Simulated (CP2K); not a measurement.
Runs of CP2K 2026.2 on TiAs. All rows change the cell; the cell of one of them follows. It takes space group P6_3/mmc (No. 194, hexagonal). The conventional cell has a = 3.680 Å, b = 3.680 Å, c = 6.024 Å, α = 90.00°, β = 90.00°, γ = 120.00°. Around As (site symmetry -6m2) lie 6 Ti at 2.60 Å. Around Ti (site symmetry -3m) lie 6 As at 2.60 Å. The cell is a database's computed one.

| cell | gap on the mesh (eV) | pressure (GPa) |
| --- | --- | --- |
| strain_c = 0 | none | -1.5 |
| strain_c = 0.04 | none | -6.4 |
| strain_c = -0.02 | none | (b) |
| strain_c = 0.06 | none | -8.4 |
| strain_c = -0.04 | none | (a) |
| strain_c = 0.02 | none | -4.0 |

Alike in all rows: task single point; level PBEsol; potentials or basis POTENTIAL_UZH As GTH-PBE-q5, Ti GTH-PBE-q12; TZVP-MOLOPT-PBE-GTH basis; no spin polarisation; k mesh 8 × 8 × 5; smearing fermi-dirac 0.05 eV.

Task: Fill in the values left out.

Result: (a) 4.6; (b) 1.4.

Caveats: the potentials were made for another functional, which shifts forces and pressure; the basis of atomic orbitals isn't converged, which shifts pressures, moduli and gaps.

A k mesh can miss the band edges, and the runs leave out spin-orbit coupling on As.

A gap of «none» marks a metal or a gap under the smearing width.

Time and hardware: 6 timed runs behind this (PBEsol single point; inputs of 4 atoms) took 24 to 26 s of wall time each (median 25 s), on 4 MPI ranks of Arm Neoverse V1. Launch command: `OMP_NUM_THREADS=1 mpirun -n 4 cp2k.psmp -i tias_scf.inp -o tias_scf.out`. The hosts were shared with other jobs, which can slow a run.
